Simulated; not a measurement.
Magnetic states of La$_{2}$NiO$_{4}$

```xyz
14
Lattice="-3.8760 3.8760 12.6830 1.9380 -1.9380 6.3415 1.9380 1.9380 -6.3415" Properties=species:S:1:pos:R:3 pbc="T T T"
La    0.0000    0.0000    4.5976
La    0.0000    0.0000    8.0854
Ni    0.0000    0.0000    0.0000
O     0.0000    1.9380    0.0000
O     1.9380    0.0000    0.0000
O     0.0000    0.0000    2.2791
O     0.0000    0.0000   10.4039
La   -1.9380    1.9380   10.9391
La   -1.9380    1.9380   14.4269
Ni   -1.9380    1.9380    6.3415
O    -1.9380    3.8760    6.3415
O     0.0000    1.9380    6.3415
O    -1.9380    1.9380    8.6206
O    -1.9380    1.9380   16.7454
```

Method: r2SCAN, PAW datasets, plane waves to 500 eV, 4×8×8 Γ-centred mesh, fermi-dirac occupations of width 0.050 eV. The atoms are fixed and numbered as listed; spin is collinear, without spin-orbit coupling.

Different starts of the self-consistent cycle ended in different solutions. Their moments in μB:

| state | Ni3 | Ni10 | other atoms together | size of the net moment a cell |
| --- | --- | --- | --- | --- |
| A | 0.00 | 0.00 | 0.00 | 0.00 |
| B | 1.55 | -1.55 | 0.00 | 0.00 |
| C | 1.60 | 1.60 | 0.64 | 3.96 |

Site moments are taken in small spheres that don't touch (radius about 0.4 of the atom's shortest bond), so those of the magnetic atoms read low, and they needn't add up to the net moment. State A was run without spin polarisation.

Problem. Rank the states by energy at zero smearing.

Solution. State B (antiparallel, compensated) is lowest; C (parallel moments) lies 15.5 meV above it, A (without moments) lies 109 meV above it, all counted an atom of the cell.

Problem. Which states have a gap on the mesh, and what pressure does each exert on this cell?

Solution. A: no gap, -4.4 GPa; B: gap 0.47 eV, -1.6 GPa; C: no gap, -1.3 GPa (positive in compression). Moments take up room: without them the pressure is lower, so that state wants a smaller cell.

Problem. How much does the cell gain by forming moments?

Solution. 109 meV an atom of the cell, or 762 meV for each Ni atom, against state A, which has none. A run without spin would miss this and give wrong energies and forces. That state isn't the paramagnet, which keeps its moments, so this is no ordering energy.

The cell is that of a Crystallography Open Database entry, unchanged but doubled along one cell vector so that moments can oppose.

Caveats: only orders that fit this cell and collinear spins were tried, so the true order may need a larger cell or canted moments; atoms and cell are not relaxed, and each state would relax in its own way; semilocal functionals without U often misplace the states of 3d oxides, halides and chalcogenides; the k mesh is coarse, so differences of a few meV are uncertain where a state is a metal; one start a pattern, so a lower state of the same pattern may exist.
